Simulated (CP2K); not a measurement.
CsI:

```
Cs I
1.0
     5.52262    0.00000    0.00000
     2.76131    4.78273    0.00000
     2.76131    1.59424    4.50920
Cs I
1 1
Direct
  0.00000 0.00000 0.00000
  0.50000 0.50000 0.50000
```

The cell comes from a database or a generator and needn't be the stable form of this composition.

Program: CP2K 2026.2. Alike in all runs: potentials or basis POTENTIAL_UZH Cs GTH-PBE-q9, I GTH-PBE-q7; TZVP-MOLOPT-PBE-GTH basis; no spin polarisation; cell as given; k mesh 6 × 6 × 6; smearing fermi-dirac 0.05 eV.

Problem. Order these runs on this cell by their band gap on the k mesh, lowest first.
A. level PW91
B. level HLE17; points a segment of the path (NPOINTS) 6; bands added on the path 4
C. level LDA; points a segment of the path (NPOINTS) 6; bands added on the path 4
D. level rev-vdW-DF2; cutoff of the non-local correlation (Ry) 300

Solution. C (3.46 eV), D (3.67 eV), A (3.91 eV), B (5.35 eV).

Caveats: spin-orbit coupling is left out, which moves the levels of the heavy elements; the basis of atomic orbitals isn't converged, which shifts pressures, moduli and gaps; the potentials were made for a functional far from this one (some runs).

Wall-clock times with 2 atoms in the input: LDA band structure, 21 s; PW91 single point, 29 s; rev-vdW-DF2 single point, 42 s; HLE17 band structure, 94 s. They ran on one thread of Arm Neoverse V1. Each time covers all that its run computed. The hosts were shared with other jobs, which can slow a run.
